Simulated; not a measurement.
## A run on H5ClO2

```yaml
crystal:
  lattice:
    - [3.9244822036, 0.0, 0.0]
    - [0.0, 11.98430488, 0.0]
    - [-1.2699805037, 0.0, 6.5916533309]
  atoms:
    - { symbol: H, position: [0.22608466, 0.6022843, 0.90663604] }
    - { symbol: H, position: [0.77391534, 0.1022843, 0.59336396] }
    - { symbol: H, position: [0.77391534, 0.3977157, 0.09336396] }
    - { symbol: H, position: [0.22608466, 0.8977157, 0.40663604] }
    - { symbol: H, position: [0.21792841, 0.48101234, 0.80729081] }
    - { symbol: H, position: [0.78207159, 0.98101234, 0.69270919] }
    - { symbol: H, position: [0.78207159, 0.51898766, 0.19270919] }
    - { symbol: H, position: [0.21792841, 0.01898766, 0.30729081] }
    - { symbol: H, position: [0.70933325, 0.69355396, 0.569199] }
    - { symbol: H, position: [0.29066675, 0.19355396, 0.930801] }
    - { symbol: H, position: [0.29066675, 0.30644604, 0.430801] }
    - { symbol: H, position: [0.70933325, 0.80644604, 0.069199] }
    - { symbol: H, position: [0.43364775, 0.9026756, 0.15340526] }
    - { symbol: H, position: [0.56635225, 0.4026756, 0.34659474] }
    - { symbol: H, position: [0.56635225, 0.0973244, 0.84659474] }
    - { symbol: H, position: [0.43364775, 0.5973244, 0.65340526] }
    - { symbol: H, position: [0.38019283, 0.85177842, 0.90541851] }
    - { symbol: H, position: [0.61980717, 0.35177842, 0.59458149] }
    - { symbol: H, position: [0.61980717, 0.14822158, 0.09458149] }
    - { symbol: H, position: [0.38019283, 0.64822158, 0.40541851] }
    - { symbol: Cl, position: [0.02499615, 0.82692155, 0.65283499] }
    - { symbol: Cl, position: [0.97500385, 0.32692155, 0.84716501] }
    - { symbol: Cl, position: [0.97500385, 0.17307845, 0.34716501] }
    - { symbol: Cl, position: [0.02499615, 0.67307845, 0.15283499] }
    - { symbol: O, position: [0.31067576, 0.55697958, 0.80433598] }
    - { symbol: O, position: [0.68932424, 0.05697958, 0.69566402] }
    - { symbol: O, position: [0.68932424, 0.44302042, 0.19566402] }
    - { symbol: O, position: [0.31067576, 0.94302042, 0.30433598] }
    - { symbol: O, position: [0.55804412, 0.62755715, 0.52707705] }
    - { symbol: O, position: [0.44195588, 0.12755715, 0.97292295] }
    - { symbol: O, position: [0.44195588, 0.37244285, 0.47292295] }
    - { symbol: O, position: [0.55804412, 0.87244285, 0.02707705] }
kpoints:
  mp_grid: { grid: [6, 2, 4] }
scf:
  occupations: { method: fermi_dirac, width: 0.02 }
  mixing: { preconditioner: resta }
hamiltonian:
  xc: pbe
  pseudopotentials: { kind: nc, accuracy: standard }
  dispersion: d4
output:
  forces: true
  stress: true
  populations: true
  efg:
    quadrupole_moments_barn: { H: 0.00285783, Cl: -0.08112, O: -0.02558 }
    contact_densities: true
```

```sh
dft run input.yaml --threads 1 --pin off --max-ram 2560MiB --backend cpu --events-out ev --progress --plain --runs-dir out
```

(1) Does this calculation finish, and if not, why?

Answers

(1) The program refused the input. The program says:

```
Error: output.efg without hamiltonian.pseudopotentials.kind: paw|paw_fr|all_electron or hamiltonian.pseudopotentials.kind: all_electron — the all-electron EFG reconstruction needs the PAW one-centre densities; drop the efg request, or set kind: paw (paw_fr under spin-orbit coupling) (under a functional that reads the kinetic-energy density, kind: paw is refused in some combinations and carries risks of its own in the rest: see hamiltonian.xc for the refusals and hamiltonian.pseudopotentials.kind for the risks, both in the input reference; kind: paw is refused beside gw.static_remainder)
```

Against a sound input the change was `hamiltonian.dispersion`: not typed → d4; `hamiltonian.pseudopotentials`: {kind: paw} → {kind: nc, accuracy: standard}; `scf.mixing.preconditioner`: not typed → resta. The message points to `hamiltonian.pseudopotentials`.

With the sound settings the run converges and gives V_zz (10²¹ V/m²) H1 3.55 (η 0.15), H5 3.52 (η 0.15), H9 3.01 (η 0.13), H13 0.79 (η 0.34), H17 2.92 (η 0.13), Cl 3.04 (η 0.67), among others; a site carries the number of its first atom in the input. The largest force is 0.4 eV/Å, so the atoms aren't at the calculated equilibrium and relaxing them would move these values. The lattice is static: at room temperature water may turn and average the couplings of its hydrogen.
